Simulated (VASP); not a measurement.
HgS:

```
Hg S
1.0
     0.00000    2.92585    2.92585
     2.92585    0.00000    2.92585
     2.92585    2.92585    0.00000
Hg S
1 1
Cartesian
  0.0000 0.0000 0.0000
  4.3888 4.3888 4.3888
```

Measurements of this composition are mostly on another form, of space group No. 152.

Program: VASP 6.6.1. Alike in all runs: potentials or basis VASP PAW PBE potentials, release 64 (Hg, S); cell as given; cutoff (eV) 520. Hardware: 1 thread of AMD EPYC 9R45 96-Core Processor (Zen 5), on a shared host.

Order these runs on this cell by their wall time, lowest first.
A. task single point; level PBE; spin off; k mesh 8 × 8 × 8; smearing gaussian 0.017 eV; mesh quality not flagged
B. task band structure; level HSE06; spin off; k mesh 4 × 4 × 4; smearing fermi-dirac 0.05 eV; grid for exact exchange (PRECFOCK) Fast; screening parameter 0.2 1/A; mesh quality coarse
C. task single point; level HSE06; spin SOC, no magnetisation; k mesh 4 × 4 × 4; smearing fermi-dirac 0.05 eV; grid for exact exchange (PRECFOCK) Fast; screening parameter 0.2 1/A; mesh quality coarse

A (12 s), C (540 s), B (1300 s).

Caveats: some runs use coarse meshes.
